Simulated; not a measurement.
**Calculated La-139 nuclear quadrupole resonance for KLaGeSe₄**

Cell: a computed structure from the Materials Project (it need not be an observed phase), taken as it stands.

```cif
data_KLaGeSe4
_symmetry_space_group_name_H-M 'P2_1'
_symmetry_Int_Tables_number 4
_cell_length_a 6.9997
_cell_length_b 7.1258
_cell_length_c 9.2011
_cell_angle_alpha 90.000
_cell_angle_beta 107.635
_cell_angle_gamma 90.000
loop_
_atom_site_label
_atom_site_type_symbol
_atom_site_symmetry_multiplicity
_atom_site_Wyckoff_symbol
_atom_site_fract_x
_atom_site_fract_y
_atom_site_fract_z
K K 2 a 0.7420 0.4917 0.9366
La La 2 a 0.7669 0.5029 0.4459
Ge Ge 2 a 0.2174 0.4709 0.3172
Se7 Se 2 a 0.5817 0.9177 0.4254
Se9 Se 2 a 0.0126 0.7448 0.2836
Se11 Se 2 a 0.0289 0.7279 0.7305
Se13 Se 2 a 0.4179 0.4674 0.1532
```

One atom of each set is listed.

The numbers come from a DFT calculation (PBE, plane waves and PAW (field gradients read without the response of the frozen cores, which leaves them typically 4 to 6 % off), scalar-relativistic, 420 eV cutoff, Γ-centred 4×4×3 k-points, Fermi–Dirac smearing 0.02 eV).

La-139: I = 7/2, Q = 206.0 mb (year-2017 value). Static lattice, zero field.

Question: The simulated lines lie at 3.41, 3.66, 5.79, 7.07 MHz. What are |C_Q|, η and |V_zz| at La?

Answer: For I = 7/2 and η = 0 the lines are |C_Q|/14 times 1, 2 and 3; η shifts the lowest up most. At large η the states mix, and weaker lines appear at sums of the main ones; lines under 5 % of the strongest are left out. Here |C_Q| = 27.8 MHz, η = 0.53 and |V_zz| = 5.59 × 10²¹ V/m². The calculation gives V_zz negative; the lines don't show the sign. The site has 7 Se at 3.05–3.21 Å.

Without spin–orbit coupling (the program notes it for La) the gradients can shift by some per cent, and by up to a factor of two, as the program warns.

Hardware: 1 thread of Arm Neoverse V2 (aarch64; 8 cores open to the job, memory cap 2.5 GiB, no GPU), a shared host with a load of 0.5 a core. Wall time 2.3 min, CPU time 2.3 min, peak memory 1.1 GiB.
